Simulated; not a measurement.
This guess for GeF₂ is about to be relaxed.

```xyz
3
Lattice="2.7502 -3.4039 0.0000 2.7502 3.4039 0.0000 0.0000 0.0000 2.4143" Properties=species:S:1:pos:R:3 pbc="T T T"
Ge    2.7502    0.0000    1.2072
F     1.3751    1.7020    1.2072
F     1.3751   -1.7020    1.2072
```

Theory: DFT PBE, scalar-relativistic, plane waves, PAW. Cutoff 420 eV, Gaussian smearing, Γ-centred meshes. Cell and atoms relax first on a coarse mesh and then on a finer one. In between, the cell is made exact in the group found at 0.06 Å. In metals the finer mesh still leaves noise of several meV/atom or more. The steps can't lower the symmetry of their start. No spin polarisation.

A guess keeps its type if space group and coordination stay and the shape of the cell changes little (axis ratios within about 15 %, angles within 6°); the volume may change.

Question: Will the relaxed cell still be of the starting type?

Answer: It doesn't keep its type. The symmetry goes from Cmmm (No. 65) to P4/mmm (No. 123). The volume per atom shrinks by 3.2 %, from 15.1 to 14.6 Å³. The shortest distance goes from 2.19 Å (Ge–F) to 2.02 Å (Ge–F). Counting neighbours within 15 % of an atom's shortest distance, the start has F 4, Ge 6 and the end F 2, Ge 4. In detail, at the end Ge has 4 F at 2.02 Å; F has 2 Ge at 2.02 Å.

```cif
data_structure
_symmetry_space_group_name_H-M 'P4/mmm'
_symmetry_Int_Tables_number 123
_cell_length_a 4.0393
_cell_length_b 4.0393
_cell_length_c 2.6831
_cell_angle_alpha 90.000
_cell_angle_beta 90.000
_cell_angle_gamma 90.000
_cell_volume 43.78
loop_
_atom_site_label
_atom_site_type_symbol
_atom_site_symmetry_multiplicity
_atom_site_Wyckoff_symbol
_atom_site_fract_x
_atom_site_fract_y
_atom_site_fract_z
_atom_site_occupancy
Ge1 Ge 1 d 0.50000 0.50000 0.50000 1
F1 F 2 e 0.00000 0.50000 0.50000 1
```

The last run used a 12×12×18 mesh (in the run's order of axes) for its 3-atom cell and Gaussian smearing of 0.10 eV. Symmetry constrained the relaxation, so the result can be a saddle point. Another cell of GeF2 relaxed alike, in P2_12_12_1 (a cell as deposited in COD), lies 219 meV/atom lower, so this cell isn't the stable form at this level.

Wall times, where recorded: PBE single point (3 atoms), 1.8 s; PBE cell relaxation (3 runs, 3 to 12 atoms), 19 s to 8.5 min each. They ran on one thread of Intel Xeon Platinum 8259CL (Skylake/Cascade Lake). Launch command: `dft run input.yaml --threads 1 --pin off --max-ram 2560MiB --backend cpu --events-out ev --progress --plain --runs-dir out`. This isn't a like-for-like benchmark. The hosts were shared with other jobs. The program was a development build.
